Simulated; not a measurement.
# CrSBr (Pmmn): notebook

Runs on CrSBr. Level: PBEsol. Tasks: single point, equation of state.

Program: an electronic-structure code. These are calculated values, not measurements. Logs are shortened: lines on timing, memory, paths and dates and some standing lists are left out, and cuts for length are marked.

## (1) Starting point

It takes space group Pmmn (No. 59, orthorhombic). Conventional cell: a = 3.540 Å, b = 4.755 Å, c = 8.394 Å, α = 90.00°, β = 90.00°, γ = 90.00°. Br (site symmetry mm2) has 2 Cr at 2.51 Å as nearest neighbours. Cr (site symmetry mm2) is surrounded by 4 S at 2.39 to 2.42 Å and 2 Br at 2.51 Å. S (site symmetry mm2) has 4 Cr at 2.39 to 2.42 Å as nearest neighbours.

The cell is a database's computed one.

## (2) Single point, PBEsol, collinear spin, ferromagnetic start, 22.14 Å³/atom (volume scaled by 0.94)

Contents of input.yaml:

```yaml
crystal:
  lattice:
    - [3.4681816533, 0.0, 0.0]
    - [0.0, 4.6583941646, 0.0]
    - [0.0, 0.0, 8.222687282]
  atoms:
    - { symbol: Br, position: [0.5, 0.5, 0.33404214] }
    - { symbol: Br, position: [0.0, 0.0, 0.66595786] }
    - { symbol: Cr, position: [0.0, 0.5, 0.1212566], spin: 3.0 }
    - { symbol: Cr, position: [0.5, 0.0, 0.8787434], spin: 3.0 }
    - { symbol: S, position: [0.0, 0.0, 0.07049857] }
    - { symbol: S, position: [0.5, 0.5, 0.92950143] }
kpoints:
  mp_grid: { grid: [8, 6, 3] }
scf:
  occupations: { method: fermi_dirac, width: 0.05 }
hamiltonian:
  xc: pbesol
  pseudopotentials: { kind: all_electron, lapw: { basis_error: 0.002 } }
magnetization:
  spin_polarized: true
output:
  forces: true
  stress: true
  eigenvalues: true
```

Potentials or basis: all-electron LAPW, scalar-relativistic.

Launch:

```sh
$ dft run input.yaml --threads 4 --pin off --max-ram 14336MiB --backend cpu --events-out ev --progress --plain --runs-dir out
```

The log of the run:

```text
Warning: RAYON_NUM_THREADS=4 ignored (pool sized by the plan → 4); use --threads N
LAPW: plane waves up to 8.443 Å⁻¹, error target 2.0e-3 eV per atom; small_component_spin mean_spin; S in spheres of 1.089 Å, 14 of its electrons in bands, Dirac shells []; Cr in spheres of 1.255 Å, 14 of its electrons in bands, Dirac shells []; Br in spheres of 1.208 Å, 25 of its electrons in bands, Dirac shells [] (how accurate: hamiltonian.pseudopotentials.lapw.basis_error, Limitations)
Engine: dft, x86_64-unknown-linux-gnu
Pseudopotentials: kind: all_electron
Pseudopotential: Br, LAPW, valence charge 25, lapw/all_electron/scalar/gaussian/Br, Koelling and Harmon's equation, gaussian nucleus
Pseudopotential: Cr, LAPW, valence charge 14, lapw/all_electron/scalar/gaussian/Cr, Koelling and Harmon's equation, gaussian nucleus
Pseudopotential: S, LAPW, valence charge 14, lapw/all_electron/scalar/gaussian/S, Koelling and Harmon's equation, gaussian nucleus
Functional definition: PBEsol
  exchange = pbesol_x
  correlation = pbesol_c
Crystal: 6 atoms, lattice volume = 132.847 Å³
Basis set: ecut = 271.6235835899361 eV, 1371 PW (Γ), exchange–correlation at level 2
Bands: 68, of which v1, the nominal top of the filled ones, is band 53 counted from 1 (52 counted from 0)
Symmetry: 8 space group operations
Space group: Pmmn (ITA 59), of the structure as read, at distance tolerance 5.1e-5 Å
Magnetic group: BNS 59.405 (UNI 503), of the structure as read, at distance tolerance 5.1e-5 Å
k-points: 40 of 144
Non-local potential: Br, projectors of the file, none
Non-local potential: Cr, projectors of the file, none
Non-local potential: S, projectors of the file, none
Initial density: superposition of atomic densities (chi_scale 0.1, normalization cell, long waves of neutral atoms (reshape's long-wave potential 2.12 eV rms, cloud 2.59 Å wide))
Starting moments: Σ|m| = 6 μB on 2 of 6 sites
Initial wavefunctions: plane waves of lowest kinetic energy (no species holds an atomic orbital)
Functional: x = pbesol(κ = 0.804, μ = 0.12345679012345678), c = pbesol(β = 0.046)
iter 1 solved again at ethr=2.90e-3 eV; its pass at ethr=1.00e-1 eV (dr2=3.07e0 eV) is discarded
SCF iter   1: F=—  HF=-220585.907399 eV  |F-HF|=—  |Δ(HF+E_count)|=         —  Δρ=2.37e-2 (↑1.82e-2 ↓2.37e-2)  dr2=3.07e0  dr2_m=3.71e-2  M=6.000 μB ∫|m|=6.210 μB  β_m=0.30  ethr=2.90e-3  ⟨swp⟩=2.0  Hψ=36380  notcnv=0
Mixer restart at iter 1: flushing history
preconditioner: auto → none  [metal: Δε(μ)=0.119 eV  Ē_g=10.589 eV  σ=0.050 eV  W_gap=0.43  n_scr=38 (ndim 8)  ℏωp=19.9 eV  f_vac=0.201  D(μ)=0.35/eV (n_scr^D=0)  sad-step TF]
SCF iter   2: F=—  HF=-220586.594884 eV  |F-HF|=—  |Δ(HF+E_count)|=   6.87e-1  Δρ=1.44e-2 (↑8.01e-3 ↓1.44e-2)  dr2=9.66e-1  dr2_m=4.52e-2  M=6.000 μB ∫|m|=6.365 μB  β_m=0.34  ethr=2.90e-3  ⟨swp⟩=3.0  Hψ=16876  notcnv=0
SCF iter   3: F=—  HF=-220586.719542 eV  |F-HF|=—  |Δ(HF+E_count)|=   1.25e-1  Δρ=8.93e-3 (↑5.41e-3 ↓8.93e-3)  dr2=3.14e-1  dr2_m=2.61e-2  M=6.000 μB ∫|m|=6.427 μB  β_m=0.46  ethr=9.11e-4  ⟨swp⟩=3.0  Hψ=17844  notcnv=0
SCF iter   4: F=—  HF=-220586.872196 eV  |F-HF|=—  |Δ(HF+E_count)|=   1.53e-1  Δρ=5.08e-3 (↑3.33e-3 ↓5.08e-3)  dr2=2.12e-1  dr2_m=9.08e-3  M=6.000 μB ∫|m|=6.445 μB  β_m=0.55  ethr=2.97e-4  ⟨swp⟩=3.0  Hψ=17509  notcnv=0
iter 5 solved again at ethr=1.13e-6 eV; its pass at ethr=2.00e-4 eV (dr2=1.20e-3 eV) is discarded
SCF iter   5: F=—  HF=-220586.895648 eV  |F-HF|=—  |Δ(HF+E_count)|=         —  Δρ=6.47e-4 (↑6.47e-4 ↓5.30e-4)  dr2=1.19e-3  dr2_m=2.99e-4  M=6.000 μB ∫|m|=6.489 μB  β_m=0.55  ethr=1.13e-6  ⟨swp⟩=2.4  Hψ=27722  notcnv=0
Mixer restart at iter 5: flushing history
the basis was enlarged: its passes take 1.4 MiB over the memory plan, 4 of 4 planned eigensolver slots
SCF iter   6: F=—  HF=-220586.896178 eV  |F-HF|=—  |Δ(HF+E_count)|=   5.30e-4  Δρ=3.34e-4 (↑1.73e-4 ↓3.34e-4)  dr2=6.61e-4  dr2_m=4.15e-5  M=6.000 μB ∫|m|=6.485 μB  β_m=0.61  ethr=1.13e-6  ⟨swp⟩=3.0  Hψ=16188  notcnv=0
[... 1 line left out ...]
SCF iter   8: F=—  HF=-220586.897007 eV  |F-HF|=—  |Δ(HF+E_count)|=   1.24e-5  Δρ=1.30e-4 (↑1.26e-4 ↓1.30e-4)  dr2=5.82e-4  dr2_m=1.17e-6  M=6.000 μB ∫|m|=6.485 μB  β_m=0.45  ethr=6.23e-7  ⟨swp⟩=3.0  Hψ=16506  notcnv=0
SCF iter   9: F=—  HF=-220586.896882 eV  |F-HF|=—  |Δ(HF+E_count)|=   1.24e-4  Δρ=4.49e-5 (↑4.49e-5 ↓1.72e-5)  dr2=7.66e-6  dr2_m=5.74e-7  M=6.000 μB ∫|m|=6.485 μB  β_m=0.41  ethr=5.49e-7  ⟨swp⟩=2.0  Hψ=15142  notcnv=0
SCF iter  10: F=—  HF=-220586.896884 eV  |F-HF|=—  |Δ(HF+E_count)|=   2.03e-6  Δρ=2.12e-5 (↑2.12e-5 ↓8.77e-6)  dr2=5.30e-7  dr2_m=2.34e-7  M=6.000 μB ∫|m|=6.485 μB  β_m=0.66  ethr=7.23e-9  ⟨swp⟩=2.9  Hψ=15604  notcnv=0
SCF iter  11: F=—  HF=-220586.896886 eV  |F-HF|=—  |Δ(HF+E_count)|=   1.38e-6  Δρ=4.16e-6 (↑4.16e-6 ↓2.84e-6)  dr2=3.37e-8  dr2_m=1.23e-8  M=6.000 μB ∫|m|=6.484 μB  β_m=0.72  ethr=5.00e-10  ⟨swp⟩=3.0  Hψ=15820  notcnv=0
SCF iter  12: F=—  HF=-220586.896886 eV  |F-HF|=—  |Δ(HF+E_count)|=   4.03e-8  Δρ=9.28e-7 (↑9.28e-7 ↓7.95e-7)  dr2=6.43e-9  dr2_m=2.99e-10  M=6.000 μB ∫|m|=6.484 μB  β_m=0.64  ethr=3.18e-11  ⟨swp⟩=3.0  Hψ=16320  notcnv=0
iter 13 did not close the SCF: its close was put off for a basis of augmented plane waves that was refined there (scf_convergence_deferred on its scf_iter line)
SCF iter  13: F=-220586.896886 eV  HF=-220586.896886 eV  |F-HF|=4.95e-10  |Δ(HF+E_count)|=   2.62e-9  Δρ=2.70e-7 (↑1.60e-7 ↓2.70e-7)  dr2=2.13e-10  dr2_m=2.98e-11  M=6.000 μB ∫|m|=6.484 μB  β_m=0.69  ethr=9.80e-12 (applied; sched 6.07e-12)  ⟨swp⟩=2.5  Hψ=15250  notcnv=0
SCF iter  14: F=—  HF=-220586.897091 eV  |F-HF|=—  |Δ(HF+E_count)|=         —  Δρ=8.74e-6 (↑8.70e-6 ↓8.74e-6)  dr2=6.29e-7  dr2_m=9.69e-12  M=6.000 μB ∫|m|=6.484 μB  β_m=0.69  ethr=9.75e-12 (applied; sched 1.00e-12)  ⟨swp⟩=3.0  Hψ=15300  notcnv=0
the basis was enlarged: its passes take 1.5 MiB over the memory plan, 4 of 4 planned eigensolver slots
SCF iter  15: F=—  HF=-220586.897074 eV  |F-HF|=—  |Δ(HF+E_count)|=   1.67e-5  Δρ=5.79e-6 (↑5.79e-6 ↓5.53e-6)  dr2=1.47e-7  dr2_m=6.02e-10  M=6.000 μB ∫|m|=6.484 μB  β_m=0.71  ethr=1.15e-11 (applied; sched 1.00e-12)  ⟨swp⟩=3.9  Hψ=17649  notcnv=0
SCF iter  16: F=-220586.897074 eV  HF=-220586.897074 eV  |F-HF|=1.51e-8  |Δ(HF+E_count)|=   1.64e-7  Δρ=9.05e-7 (↑9.05e-7 ↓8.86e-7)  dr2=1.00e-8  dr2_m=4.41e-11  M=6.000 μB ∫|m|=6.484 μB  ethr=1.08e-11 (applied; sched 1.00e-12)  ⟨swp⟩=3.0  Hψ=16680  notcnv=0
SCF 1 converged in 16 iterations: F = -220586.897074 eV  dr2 = 1.00e-8
SCF converged after 16 iterations
Magnetization: 6.0000 μB (56.0000 up, 50.0000 down)
Absolute magnetization: 6.4842 μB (∫|ρ↑−ρ↓|)
Spin contamination: 0.1021 ħ² per cell (⟨S²⟩ above its minimum at these occupations)
Per-site moments (μB) at R_I (Å): [(0.029382083693526795, 1.2082349476789167), (0.029382083693526795, 1.2082349476789167), (2.8398644585871544, 1.2551798085570092), (2.8398644585871544, 1.2551798085570092), (-0.0709804940222325, 1.088575443426053), (-0.0709804940222325, 1.088575443426053)]
Free energy (F): -220586.897074 eV
Harris-Foulkes:  -220586.897074 eV  (|F-HF|=1.51e-8)
Internal energy: -220586.896502 eV  (E = F + TS)
E sigma→0 (E₀):  -220586.896788 eV
Entropy (-TS):   -0.000572 eV (-0.095 meV/atom)
Fermi energy:    7.878410 eV
--- Per-component energies (eV) ---
  E_band       = -6954.488477
  E_kinetic    = 224887.154132
  E_xc         = -8890.034088
  E_electrostatic = -436584.016547  (all electrons and nuclei)
  E_smearing   = -0.000572  (= −TS)
  E_closure    = 0.000000  (closes the sum)
  E_atoms      = -220549.569842  (free atoms, spherical and without spin; not in F)
  Σ components = -220586.897074   (vs F -220586.897074, Δ=0.00e0)
  Basis errors (estimates in eV, not in F): energy 7.1e-4 per atom: plane waves 6.4e-4 (3.8e-4 summed), levels above the bands 1.1e-75, relativity 8.6e-8, radial functions 6.8e-5, core shells 6.2e-8; eigenvalues (radial functions only) 4.1e-6; not estimated: angular momenta, meshes, grids; target (lapw.basis_error) 2.0e-3; muffin-tin radii S 1.089 Å, Cr 1.255 Å, Br 1.208 Å
--- Forces (eV/Å), atoms counted from 1 ---
  atom   1  Br     0.00000000     0.00000000     0.26205935
  atom   2  Br     0.00000000     0.00000000    -0.26205935
  atom   3  Cr     0.00000000     0.00000000    -0.01066471
  atom   4  Cr     0.00000000     0.00000000     0.01066471
  atom   5  S      0.00000000     0.00000000     0.03279232
  atom   6  S      0.00000000     0.00000000    -0.03279232
  max |Σ_I F_I| component: 0.00e0 eV/Å
--- Stress (GPa, compression-positive) ---
        1.630661       0.000000       0.000000
        0.000000       0.675154       0.000000
        0.000000       0.000000       1.840015
  P = ⅓ Tr σ = 1.3819 GPa (13.819 kbar)
--- Band table (eV; the first three rows and the last of 80) ---
  k-point 0 ↑: bands = ["-223.9258", "-223.9258", "-197.4625", "-197.4625", "-159.5780", "-159.5780", "-159.5728", "-159.5728", "-159.4950", "-159.4950", "-142.5204", "-142.5203", "-142.5117", "-142.5117", "-142.4978", "-142.4978", "-64.8826", "-64.8808", "-53.1195", "-53.1195", "-53.1156", "-53.1156", "-53.0567", "-53.0567", "-53.0527", "-53.0527", "-53.0363", "-53.0363", "-36.3895", "-36.3751", "-36.3629", "-36.3522", "-36.3233", "-36.3165", "-7.7522", "-7.3713", "-6.3287", "-4.5662", "1.7758", "2.2720", "2.9214", "3.6296", "4.3019", "4.4411", "4.5794", "4.6111", "5.2871", "5.9321", "5.9564", "6.2451", "6.4843", "6.5801", "6.6293", "6.8826", "7.4266", "7.5417", "8.1841", "8.2118", "9.5873", "9.7193", "12.3628", "12.4711", "14.2215", "14.9501", "15.0111", "15.5382", "16.5142", "16.9914"]
[... 3 lines left out ...]
```

Wall time 64 s (4 threads of AMD EPYC 7R13 (Zen 3), shared host); peak memory 1.2 GiB.

What came out:

```yaml
Free_energy: -220586.8971 eV
Pressure: 1.4 GPa
Largest_force: 0.262 eV/Å
Band_gap_on_the_k_mesh: 0.37 eV, direct
Net_moment: 6.00 μB per cell
Absolute_moment: 6.48 μB per cell
Site_moments: Br +0.03; Cr +2.84; S -0.07 μB
```

Caveat: an odd mesh through Γ misses points on the zone boundary, where band edges often lie; only a ferromagnetic start was run, and an antiferromagnetic order may lie lower in energy.

## (3) Single point, PBEsol, collinear spin, ferromagnetic start, 22.61 Å³/atom (volume scaled by 0.96)

Changes to input.yaml since step 2:

```diff
@@ -2,5 +2,5 @@
   lattice:
-    - [3.4681816533, 0.0, 0.0]
-    - [0.0, 4.6583941646, 0.0]
-    - [0.0, 0.0, 8.222687282]
+    - [3.4926062724, 0.0, 0.0]
+    - [0.0, 4.6912008382, 0.0]
+    - [0.0, 0.0, 8.2805954384]
   atoms:
```

Potentials or basis: all-electron LAPW, scalar-relativistic.

Launch:

```sh
$ dft run input.yaml --threads 4 --pin off --max-ram 14336MiB --backend cpu --events-out ev --progress --plain --runs-dir out
```

It took 52 s on 4 threads of AMD EPYC 7R13 (Zen 3), shared host; peak memory 1.2 GiB.

Results (log left out):

```
Free energy            : -220586.9071 eV
Pressure               : -0.2 GPa
Largest force          : 0.101 eV/Å
Band gap on the k mesh : 0.35 eV, direct
Net moment             : 6.00 μB per cell
Absolute moment        : 6.54 μB per cell
Site moments           : Br +0.02; Cr +2.87; S -0.08 μB
```

Caveat: an odd mesh through Γ misses points on the zone boundary, where band edges often lie; only a ferromagnetic start was run, and an antiferromagnetic order may lie lower in energy.

## (4) Single point, PBEsol, collinear spin, ferromagnetic start, 23.08 Å³/atom (volume scaled by 0.98)

Changes to input.yaml since step 3:

```diff
@@ -2,5 +2,5 @@
   lattice:
-    - [3.4926062724, 0.0, 0.0]
-    - [0.0, 4.6912008382, 0.0]
-    - [0.0, 0.0, 8.2805954384]
+    - [3.5166939734, 0.0, 0.0]
+    - [0.0, 4.7235549699, 0.0]
+    - [0.0, 0.0, 8.3377047978]
   atoms:
```

Launch:

```sh
$ dft run input.yaml --threads 4 --pin off --max-ram 14336MiB --backend cpu --events-out ev --progress --plain --runs-dir out
```

It took 57 s on 4 threads of AMD EPYC 7R13 (Zen 3), shared host; peak memory 1.2 GiB.

The run converged. Its results:

- Free energy: -220586.8906 eV
- Pressure: -1.6 GPa
- Largest force: 0.225 eV/Å
- Band gap on the k mesh: 0.33 eV, direct
- Net moment: 6.00 μB per cell
- Absolute moment: 6.59 μB per cell
- Site moments: Br +0.02; Cr +2.89; S -0.09 μB

Caveat: an odd mesh through Γ misses points on the zone boundary, where band edges often lie; only a ferromagnetic start was run, and an antiferromagnetic order may lie lower in energy.

## (5) Single point, PBEsol, collinear spin, ferromagnetic start, 23.55 Å³/atom

Changes to input.yaml since step 4:

```diff
@@ -2,5 +2,5 @@
   lattice:
-    - [3.5166939734, 0.0, 0.0]
-    - [0.0, 4.7235549699, 0.0]
-    - [0.0, 0.0, 8.3377047978]
+    - [3.54045614, 0.0, 0.0]
+    - [0.0, 4.75547185, 0.0]
+    - [0.0, 0.0, 8.39404235]
   atoms:
```

Launch:

```sh
$ dft run input.yaml --threads 4 --pin off --max-ram 14336MiB --backend cpu --events-out ev --progress --plain --runs-dir out
```

Wall time 70 s (4 threads of AMD EPYC 7R13 (Zen 3), shared host); peak memory 1.2 GiB.

Results (log left out):

```
Free energy            : -220586.8505 eV
Pressure               : -2.9 GPa
Largest force          : 0.340 eV/Å
Band gap on the k mesh : 0.32 eV, direct
Net moment             : 6.00 μB per cell
Absolute moment        : 6.65 μB per cell
Site moments           : Br +0.01; Cr +2.92; S -0.10 μB
```

Caveat: an odd mesh through Γ misses points on the zone boundary, where band edges often lie; only a ferromagnetic start was run, and an antiferromagnetic order may lie lower in energy.

## (6) Single point, PBEsol, collinear spin, ferromagnetic start, 24.03 Å³/atom (volume scaled by 1.02)

Changes to input.yaml since step 5:

```diff
@@ -2,5 +2,5 @@
   lattice:
-    - [3.54045614, 0.0, 0.0]
-    - [0.0, 4.75547185, 0.0]
-    - [0.0, 0.0, 8.39404235]
+    - [3.5639035527, 0.0, 0.0]
+    - [0.0, 4.7869659589, 0.0]
+    - [0.0, 0.0, 8.4496336545]
   atoms:
```

Potentials or basis: all-electron LAPW, scalar-relativistic.

Launch:

```sh
$ dft run input.yaml --threads 4 --pin off --max-ram 14336MiB --backend cpu --events-out ev --progress --plain --runs-dir out
```

Wall time 59 s (4 threads of AMD EPYC 7R13 (Zen 3), shared host); peak memory 1.2 GiB.

It converged, with:

```
Free energy            : -220586.7893 eV
Pressure               : -4.0 GPa
Largest force          : 0.446 eV/Å
Band gap on the k mesh : 0.30 eV, direct
Net moment             : 6.00 μB per cell
Absolute moment        : 6.70 μB per cell
Site moments           : Br +0.01; Cr +2.94; S -0.11 μB
```

Caveat: an odd mesh through Γ misses points on the zone boundary, where band edges often lie; only a ferromagnetic start was run, and an antiferromagnetic order may lie lower in energy.

## (7) Single point, PBEsol, collinear spin, ferromagnetic start, 24.50 Å³/atom (volume scaled by 1.04)

Changes to input.yaml since step 6:

```diff
@@ -2,5 +2,5 @@
   lattice:
-    - [3.5639035527, 0.0, 0.0]
-    - [0.0, 4.7869659589, 0.0]
-    - [0.0, 0.0, 8.4496336545]
+    - [3.5870464321, 0.0, 0.0]
+    - [0.0, 4.8180510244, 0.0]
+    - [0.0, 0.0, 8.504502943]
   atoms:
```

Launch:

```sh
$ dft run input.yaml --threads 4 --pin off --max-ram 14336MiB --backend cpu --events-out ev --progress --plain --runs-dir out
```

Wall time 61 s (4 threads of AMD EPYC 7R13 (Zen 3), shared host); peak memory 1.2 GiB.

It converged, with:

| Quantity | Value |
| --- | --- |
| Free energy | -220586.7094 eV |
| Pressure | -5.0 GPa |
| Largest force | 0.555 eV/Å |
| Band gap on the k mesh | 0.28 eV, direct |
| Net moment | 6.00 μB per cell |
| Absolute moment | 6.76 μB per cell |
| Site moments | Br +0.00; Cr +2.97; S -0.12 μB |

Caveat: an odd mesh through Γ misses points on the zone boundary, where band edges often lie; only a ferromagnetic start was run, and an antiferromagnetic order may lie lower in energy.

## (8) Single point, PBEsol, collinear spin, ferromagnetic start, 24.97 Å³/atom (volume scaled by 1.06)

Changes to input.yaml since step 7:

```diff
@@ -2,5 +2,5 @@
   lattice:
-    - [3.5870464321, 0.0, 0.0]
-    - [0.0, 4.8180510244, 0.0]
-    - [0.0, 0.0, 8.504502943]
+    - [3.6098944776, 0.0, 0.0]
+    - [0.0, 4.8487400749, 0.0]
+    - [0.0, 0.0, 8.558673212]
   atoms:
```

Launch:

```sh
$ dft run input.yaml --threads 4 --pin off --max-ram 14336MiB --backend cpu --events-out ev --progress --plain --runs-dir out
```

It took 63 s on 4 threads of AMD EPYC 7R13 (Zen 3), shared host; peak memory 1.2 GiB.

It converged, with:

- Free energy: -220586.6129 eV
- Pressure: -5.9 GPa
- Largest force: 0.681 eV/Å
- Band gap on the k mesh: 0.26 eV, direct
- Net moment: 6.00 μB per cell
- Absolute moment: 6.82 μB per cell
- Site moments: Br -0.01; Cr +2.99; S -0.13 μB

Caveat: an odd mesh through Γ misses points on the zone boundary, where band edges often lie; only a ferromagnetic start was run, and an antiferromagnetic order may lie lower in energy.

## (9) Equation of state, PBEsol, collinear spin, ferromagnetic start

Potentials or basis: all-electron LAPW, scalar-relativistic.

This step only gathers the single runs of the series.

Results:

* Equilibrium volume: 22.55 Å³/atom
* Bulk modulus at fixed shape and positions: 73 GPa
* Pressure derivative of the bulk modulus: 4.5

Energy against volume, from the lowest point:
```
volume (Å³/atom)  energy (meV/atom)
          22.141               1.66
          22.612               0.00
          23.083               2.75
          23.554               9.43
          24.026              19.62
          24.497              32.94
          24.968              49.03
```

Caveat: the cell was scaled at fixed shape and fractional positions, which overstates the stiffness of a crystal with free parameters, most of all of layers and chains.
